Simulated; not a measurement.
Crystal: CrSe2.

```
Se Cr
1.0
     3.52807    0.00000    0.00000
    -1.76403    3.05539    0.00000
     0.00000    0.00000    5.77303
Se Cr
2 1
Direct
  0.33333 0.66667 0.24715
  0.66667 0.33333 0.75285
  0.00000 0.00000 0.00000
```

The cell comes from a database or a generator and needn't be the stable form of this composition.

Base run:

```yaml
Program: an electronic-structure code
Functional: revPBE
Potentials_or_basis: built-in PAW
Cutoff: "420 eV (not typed: the program's choice for these potentials)"
k_mesh: 9 × 9 × 5
Occupations: fermi-dirac, width 0.05 eV
Spin: collinear spin, ferromagnetic start
Starting_moments: "[0.0, 0.0, 3.0] μB"
```

Its results: band gap on the k mesh none (metal or under the smearing width); pressure 2.3 GPa; net moment 2.20 μB per cell; site moments Se -0.18; Cr +2.44 μB; largest force 0.189 eV/Å.

Problem. The run is repeated on the same cell with these changes: functional from revPBE to RPBE. What comes out?

Solution. Band gap on the k mesh none (metal or under the smearing width); pressure 3.1 GPa; net moment 2.20 μB per cell; site moments Se -0.18; Cr +2.44 μB; largest force 0.219 eV/Å.

Caveats: this functional lacks dispersion, which binds the layers, so the pressure and a relaxed spacing across them are unreliable; a cell with one magnetic atom can't hold antiferromagnetic order, which such compounds often take; the PAW data sets come from PBE, with cores solved anew for the run's functional, which leaves a small shift of forces and pressure.

Wall times with 3 atoms in the input: revPBE band structure, 14 s; RPBE band structure, 14 s. They ran on 2 threads of Intel Xeon Platinum 8259CL (Skylake/Cascade Lake). Launch command: `dft run input.yaml --threads 2 --pin off --max-ram 5632MiB --backend cpu --events-out ev --progress --plain --runs-dir out`. The times give a sense of scale, and aren't a controlled comparison. The hosts were shared with other jobs. The program was a development build.
